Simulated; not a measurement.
A plane-wave DFT run (scalar-relativistic PAW potentials unless the input names others): input and command.

```yaml
crystal:
  lattice:
    - [3.0693994717, 0.0, 0.0]
    - [-1.5346997359, 2.6581779169, 0.0]
    - [0.0, 0.0, 3.5082967609]
  atoms:
    - { symbol: Mg, position: [0.0, 0.0, 0.0] }
    - { symbol: B, position: [0.3333333333, 0.6666666667, 0.5] }
    - { symbol: B, position: [0.6666666667, 0.3333333333, 0.5] }
basis:
  ecutwfc: 500
kpoints:
  mp_grid: { grid: [18, 18, 12] }
hamiltonian:
  xc: r2scan
  pseudopotentials: { kind: nc }
scf:
  occupations: { method: gaussian, width: 0.1 }
  max_iter: 50
output:
  forces: true
  eigenvalues: true
  stress: true
magnetization:
  spin_polarized: true
  spin_orbit: true
```

```bash
dft run input.yaml --threads 1 --pin off --max-ram 2560MiB --backend cpu --events-out ev --progress --plain --runs-dir out
```

**Question.** Will this input run?

**Answer.** The program refuses it, because of spin-orbit coupling on scalar files and without noncollinear: true (magnetization: not typed → {"spin_polarized": true, "spin_orbit": true}; hamiltonian.pseudopotentials: not typed → {"kind": "nc"}). Without those keys it is accepted.

Abridged log:
```
Error: 2 input errors — fix all and re-run
  1. inconsistent input (magnetization.spin_orbit, magnetization.noncollinear): true requires noncollinear: true — spin–orbit coupling acts on 2-spinor wavefunctions; set both flags
  2. inconsistent input (magnetization.spin_orbit, hamiltonian.pseudopotentials.kind): true requires a fully-relativistic hamiltonian.pseudopotentials.kind (nc_fr or paw_fr), or kind: all_electron without datasets and paw, which then solves Dirac's equation on LAPW. paw_fr resolves this project's PAW files (source: dft) by j as it reads them
```